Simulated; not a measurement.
## A plane-wave run on MgTePb2O6

input.yaml

```yaml
crystal:
  lattice:
    - [0.0, 4.041742, 4.041742]
    - [4.041742, 0.0, 4.041742]
    - [4.041742, 4.041742, 0.0]
  atoms:
    - { symbol: O, position: [0.7393, 0.2607, 0.2607] }
    - { symbol: O, position: [0.2607, 0.7393, 0.2607] }
    - { symbol: O, position: [0.2607, 0.7393, 0.7393] }
    - { symbol: O, position: [0.7393, 0.2607, 0.7393] }
    - { symbol: O, position: [0.2607, 0.2607, 0.7393] }
    - { symbol: O, position: [0.7393, 0.7393, 0.2607] }
    - { symbol: Pb, position: [0.25, 0.25, 0.25] }
    - { symbol: Pb, position: [0.75, 0.75, 0.75] }
    - { symbol: Te, position: [0.5, 0.5, 0.5] }
    - { symbol: Mg, position: [0.0, 0.0, 0.0] }
  symmetry: { tolerance: 0.0003 }
kpoints:
  mp_grid: { grid: [6, 6, 6], shift: [0, 0, 0] }
  band_path:
    path:
      - [0.0, 0.0, 0.0]
      - [0.5, 0.0, 0.5]
      - [0.625, 0.25, 0.625]
      - [0.375, 0.375, 0.75]
      - [0.0, 0.0, 0.0]
      - [0.5, 0.5, 0.5]
      - [0.5, 0.25, 0.75]
      - [0.5, 0.0, 0.5]
    npoints: 8
magnetization:
  spin_polarized: false
scf:
  occupations: { method: fermi_dirac }
  lower_state_search: "off"
  max_iter: 200
hamiltonian:
  pseudopotentials: { kind: paw }
  xc: r2scan
basis:
  ecutwfc: 500
  fft_grid_basis: typed
output:
  forces: true
  stress: true
  eigenvalues: true
  bader: true
  populations: true
  elf: true
  write_potential: true
  volumetric_format: npy
  dos:
    e_range: [-12, 8]
    de: 0.05
    projected: { site_lists: { Mg: [Mg], O: [O], Pb: [Pb], Te: [Te] } }
checkpoint:
  read: saved_state
```

The run starts from an earlier solution of this cell. 

Excerpt of what it printed:

```
Pseudopotentials: kind: paw
Pseudopotential: O, paw, valence charge 6, recommended cutoff 500 eV (meta_gga), O.paw
Pseudopotential: Pb, paw, valence charge 14, recommended cutoff 500 eV (meta_gga), Pb.paw
Pseudopotential: Te, paw, valence charge 16, recommended cutoff 500 eV (meta_gga), Te.paw
Pseudopotential: Mg, paw, valence charge 10, recommended cutoff 500 eV (meta_gga), Mg.paw
Functional definition: r2SCAN
  exchange = r2scan_x(k0 = k0, k1 = k1, a1 = a1)
  correlation = r2scan_c
Crystal: 10 atoms, lattice volume = 132.049 Å³
Basis set: ecut = 500 eV, 3383 PW (Γ), exchange–correlation on 180×180×180 points (64 copies of the dense FFT grid, shifted against one another)
Bands: 55, of which v1, the nominal top of the filled ones, is band 45 counted from 1 (44 counted from 0)
Symmetry: 48 space group operations
Space group: Fm-3m (ITA 225), of the structure as read, at distance tolerance 1.5e-3 Å
k-points: 16 of 216
Initial density: read from a saved state, or passed on in memory by an earlier SCF of this step, an earlier step, the calling program or the single point that the run made first
Functional: x = r2scan, c = r2scan; τ floored in thin density (d = 2e-4 eV/Å³)
SCF iter   1: F=-36174.9041 eV  Δρ=7.51e-4  dr2=2.90e-4  dr2_τ=7.03e-4
SCF iter   2: F=-36174.9042 eV  Δρ=3.71e-4  dr2=3.64e-5  dr2_τ=8.19e-5
SCF iter   3: F=-36174.9043 eV  Δρ=1.53e-4  dr2=9.73e-6  dr2_τ=1.26e-5
SCF iter   4: F=-36174.9043 eV  Δρ=1.82e-5  dr2=3.43e-7  dr2_τ=1.14e-7
SCF iter   5: F=-36174.9043 eV  Δρ=5.92e-6  dr2=1.72e-8  dr2_τ=1.87e-8
Free energy (F): -36174.9043 eV
Harris-Foulkes:  -36174.9043 eV  (|F-HF|=5.46e-8)
Internal energy: -36174.9043 eV  (E = F + TS)
E sigma→0 (E₀):  -36174.9043 eV
Entropy (-TS):    0.0000 eV (-0.000 meV/atom)
Fermi energy:    10.8509 eV
--- Per-component energies (eV) ---
  E_band       = -618.1283
  E_kinetic    = 1891.3544
  E_local      = -6203.6932  (includes V_loc(G=0)·N_el)
  E_nonlocal   = 772.7951
  E_hartree    = 2633.5653
  E_xc         = -1003.5775
  E_vxc        = -1080.6685  (∫ρ·V_xc dr)
  E_paw        = -26807.0823  (= ΣΔE_a)
  E_vpaw       = -1336.3415  (= ΣTr[D̂ρ^β])
  E_aug_tail   = 0.0066  (compensation charges beyond the density's cutoff)
  E_vtau       = 71.2871  (kinetic-family band-sum trace: ∫τ·v_τ [+ j·A + Jᵃ·Aᵃ] dr)
  E_ewald      = -7460.2707
  E_core_change = 1.9980  (= ΣΔE_core)
  E_smearing   =  0.0000  (= −TS)
--- Forces (eV/Å), atoms counted from 1 ---
  atom   1  O      0.0387     0.0000     0.0000
  atom   2  O      0.0000     0.0387     0.0000
  atom   3  O     -0.0387     0.0000     0.0000
  atom   4  O      0.0000    -0.0387     0.0000
  atom   5  O      0.0000     0.0000     0.0387
  atom   6  O      0.0000     0.0000    -0.0387
  atom   7  Pb     0.0000     0.0000     0.0000
  atom   8  Pb     0.0000     0.0000     0.0000
  atom   9  Te     0.0000     0.0000     0.0000
  atom  10  Mg     0.0000     0.0000     0.0000
--- Stress (GPa, compression-positive) ---
       -4.7268       0.0000       0.0000
        0.0000      -4.7268       0.0000
        0.0000       0.0000      -4.7268
  P = ⅓ Tr σ = -4.7268 GPa (-47.268 kbar)
--- Löwdin populations: 10 sites ---
  site symbol       q [e]
     0      O      6.9729
     1      O      6.9729
     2      O      6.9729
     3      O      6.9729
     4      O      6.9729
     5      O      6.9729
     6     Pb     13.0175
     7     Pb     13.0175
     8     Te     13.2021
     9     Mg      8.3630
  spilling = 0.0063 (of n_electrons = 90.0000)
```

Origin: a database entry at a rescaled volume.

The run behind this (10 atoms in its input) took 2.2 min of wall time on one thread (processor not recorded). The program was a development build.
